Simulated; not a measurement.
Energy ranking of CsBi structures

The calculation used an electronic-structure code, DFT PBE, scalar-relativistic, plane waves, PAW. Settings: cutoff 420 eV, Γ-centred meshes no coarser than 0.19 Å⁻¹ for metals and 0.3 Å⁻¹ for insulators (2π included), Gaussian smearing.

Temperature and zero-point effects are left out. Larger cells and other orderings weren't all tried, so the list isn't exhaustive. The k mesh leaves about 4 meV/atom of noise in metals. Spin–orbit coupling is left out. No run is spin-polarised.

| # | started from | space group | atoms | V (Å³/atom) | ΔE (meV/atom) | gap on mesh (eV) |
| --- | --- | --- | --- | --- | --- | --- |
| 1 | database cell | P2_1/c (No. 14) | 32 | 53.1 | 0 | 0.32 |
| 2 | CrB type | Cmcm (No. 63) | 4 | 53.8 | 8 | 0.00 |

The lowest structure: Space group P2_1/c (No. 14), monoclinic, a = 15.911 Å, b = 7.829 Å, c = 14.795 Å, β = 112.7°. Cs on Wyckoff site e (4 atoms of the primitive cell) is coordinated by 6 Bi at 3.91–4.19 Å and 2 Cs at 4.34–4.45 Å (next Bi at 4.55 Å); Cs on Wyckoff site e (4 atoms of the primitive cell) is coordinated by 5 Bi at 3.93–4.16 Å and 2 Cs at 4.32–4.37 Å (next Bi at 4.60 Å); around Cs on Wyckoff site e (4 atoms of the primitive cell) lie 6 Bi at 3.92–4.25 Å, 2 Cs at 4.32–4.37 Å and 1 Bi at 4.55 Å (next Cs at 4.94 Å); around Cs on Wyckoff site e (4 atoms of the primitive cell) lie 5 Bi at 3.92–4.14 Å and 2 Cs at 4.34–4.45 Å (next Bi at 4.56 Å); Bi on Wyckoff site e (4 atoms of the primitive cell) is coordinated by 2 Bi at 3.07–3.08 Å. Its energy against the elements is -0.400 eV/atom. Energies over the elements count from the lowest elemental structures computed at the same level, with no empirical corrections.

```cif
data_structure
_symmetry_space_group_name_H-M 'P2_1/c'
_symmetry_Int_Tables_number 14
_cell_length_a 15.9109
_cell_length_b 7.8288
_cell_length_c 14.7946
_cell_angle_alpha 90.000
_cell_angle_beta 112.699
_cell_angle_gamma 90.000
_cell_volume 1700.14
loop_
_atom_site_label
_atom_site_type_symbol
_atom_site_symmetry_multiplicity
_atom_site_Wyckoff_symbol
_atom_site_fract_x
_atom_site_fract_y
_atom_site_fract_z
_atom_site_occupancy
Cs1 Cs 4 e 0.14057 0.40650 0.66722 1
Cs2 Cs 4 e 0.38113 0.17658 0.53496 1
Cs3 Cs 4 e 0.64534 0.41185 0.67386 1
Cs4 Cs 4 e 0.87411 0.16750 0.53756 1
Bi1 Bi 4 e 0.08377 0.90732 0.71406 1
Bi2 Bi 4 e 0.08197 0.16995 0.86860 1
Bi3 Bi 4 e 0.41242 0.41799 0.77960 1
Bi4 Bi 4 e 0.57742 0.18160 0.87098 1
```

The second: Space group Cmcm (No. 63), orthorhombic, a = 6.118 Å, b = 13.966 Å, c = 5.036 Å. Cs has 7 Bi at 4.09–4.18 Å, 2 Cs at 4.57 Å and 6 Cs at 5.04–5.07 Å; around Bi lie 2 Bi at 3.08 Å.

Cost: 6 of the runs behind this took 4.6 s to 60 min of wall time each (median 66 s), on 1 to 4 threads of Arm Neoverse V2 or Intel Xeon 6975P-C (Granite Rapids), where recorded. Launch command of the longest: `dft run input.yaml --threads 4 --pin off --max-ram 10240MiB --backend cpu --events-out ev --progress --plain --runs-dir out`. Some hosts were shared with other jobs. The program was a development build.
